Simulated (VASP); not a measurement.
Input of a VASP 6.6.1 run:

File run.py:

```python
from ase.calculators.vasp import Vasp
from ase.dft.bandgap import bandgap
from ase.spacegroup import crystal

atoms = crystal(
    ['Fe', 'B'],
    basis=[[0.333, 0.167, 0.5], [0.0, 0.0, 0.25]],
    spacegroup=140,
    setting=1,
    cellpar=[5.099, 5.099, 4.24, 90.0, 90.0, 90.0],
    primitive_cell=True,
)
atoms.set_initial_magnetic_moments([3.0, 3.0, 3.0, 3.0, 0.0, 0.0])
calc = Vasp(
    directory='calc',
    xc='rpbe',
    pp='PBE',
    setups={'base': 'minimal', 'Fe': '_GW', 'B': '_GW'},
    prec='Accurate',
    encut=550,
    ediff=1e-07,
    ismear=0,
    sigma=0.05,
    lreal=False,
    lasph=True,
    nelm=100,
    algo='Fast',
    isif=2,
    lwave=False,
    lcharg=False,
    ispin=2,
    lorbit=11,
    lmaxmix=4,
    kpts=[8, 8, 8],
    gamma=True,
    nbands=32,
)
atoms.calc = calc

print('energy (eV):', atoms.get_potential_energy())
print('free energy (eV):', atoms.get_potential_energy(force_consistent=True))
print('forces (eV/A):')
print(atoms.get_forces())
print('stress (eV/A^3, Voigt):', atoms.get_stress())
print('Fermi level (eV):', calc.get_fermi_level())
print('moment (muB):', atoms.get_magnetic_moment())
print('site moments (muB):', atoms.get_magnetic_moments())
gap, top, bottom = bandgap(calc)
print('band gap (eV):', gap, 'from (spin, k, band)', top, 'to', bottom)
```

Potentials or basis: VASP PAW PBE potentials, release 64 (Fe_GW, B_GW).

Launch:

```bash
$ python run.py
```

**Question.** Predict the net moment.

**Answer.** 7.81 μB per cell.

**Question.** Estimate the pressure.

**Answer.** 0.6 GPa.

**Question.** Predict the site moments.

**Answer.** Fe +2.01; B -0.13 μB.

Stress tensor (GPa, compression positive):
```
-0.15  0.00  0.00
 0.00 -0.15  0.00
 0.00  0.00  1.96
```

Caveat: the PAW data sets were made with another functional, which shifts forces and pressure a little.

The RPBE single point behind this (6 atoms in its input) took 2.1 min of wall time on one MPI rank of Intel Xeon 6975P-C (Granite Rapids). The host was shared with other jobs, which can slow a run.
